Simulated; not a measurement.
Computed with DFT PBE, scalar-relativistic, plane waves, PAW. Settings: cutoff 420 eV, Γ-centred meshes spaced at most about 0.3 Å⁻¹, and about 0.25 Å⁻¹ or finer for metals (2π included), Gaussian smearing. No spin polarisation in the final relaxations.

These are static total energies at zero pressure.

Two relaxed structures of Pd4S:

A.

```cif
data_structure
_symmetry_space_group_name_H-M 'P6mm'
_symmetry_Int_Tables_number 183
_cell_length_a 5.1524
_cell_length_b 5.1524
_cell_length_c 4.4875
_cell_angle_alpha 90.000
_cell_angle_beta 90.000
_cell_angle_gamma 120.000
_cell_volume 103.17
loop_
_atom_site_label
_atom_site_type_symbol
_atom_site_symmetry_multiplicity
_atom_site_Wyckoff_symbol
_atom_site_fract_x
_atom_site_fract_y
_atom_site_fract_z
_atom_site_occupancy
Pd1 Pd 1 a 0.00000 0.00000 0.76314 1
Pd2 Pd 3 c 0.50000 0.00000 0.09059 1
S1 S 1 a 0.00000 0.00000 0.25600 1
```

B.

```cif
data_structure
_symmetry_space_group_name_H-M 'P6/mmm'
_symmetry_Int_Tables_number 191
_cell_length_a 4.4085
_cell_length_b 4.4085
_cell_length_c 7.0594
_cell_angle_alpha 90.000
_cell_angle_beta 90.000
_cell_angle_gamma 120.000
_cell_volume 118.82
loop_
_atom_site_label
_atom_site_type_symbol
_atom_site_symmetry_multiplicity
_atom_site_Wyckoff_symbol
_atom_site_fract_x
_atom_site_fract_y
_atom_site_fract_z
_atom_site_occupancy
Pd1 Pd 2 e 0.00000 0.00000 0.69176 1
Pd2 Pd 2 c 0.33333 0.66667 0.00000 1
S1 S 1 a 0.00000 0.00000 0.00000 1
```

Question: Which form is favoured at zero pressure, and by what margin per atom?

Answer: A is lower, by 0.33 eV/atom. A has space group P6mm (No. 183), 20.6 Å³/atom and no gap on its mesh; B has space group P6/mmm (No. 191), 23.8 Å³/atom and no gap. The denser one is the lower, and pressure would at first widen the difference. Even the lower one lies +0.31 eV/atom against the reference forms of the elements (uncorrected), so neither is stable at this level. In A, Pd on a site of symmetry 6mm has 2 S at 2.21–2.28 Å and 6 Pd at 2.97 Å; Pd on a site of symmetry 2mm is surrounded by 4 Pd at 2.58 Å, 2 S at 2.68 Å and 2 Pd at 2.97 Å; S has 2 Pd at 2.21–2.28 Å and 6 Pd at 2.68 Å. In B, Pd on a site of symmetry 6mm is surrounded by 1 S at 2.18 Å, 1 Pd at 2.71 Å and 6 Pd at 3.35 Å; around Pd on a site of symmetry -6m2 lie 3 S at 2.55 Å, 3 Pd at 2.55 Å and 6 Pd at 3.35 Å; around S lie 2 Pd at 2.18 Å and 6 Pd at 2.55 Å. Both come from invented guesses. A third cell relaxed alike, in P-42_1c (a Materials Project cell), lies 0.49 eV/atom below the lower of the two.

Cells relaxed within their symmetry can be saddle points.

Cost: 3 of the runs behind this (PBE cell relaxation; inputs of 5 to 10 atoms) needed 81 s to 9.5 min of wall time each, on one thread of Intel Xeon at 2.7 GHz. Launch command: `dft run input.yaml --threads 1 --pin off --max-ram 2560MiB --backend cpu --events-out ev --progress --plain --runs-dir out`. The hosts were shared, and the program was a development build.
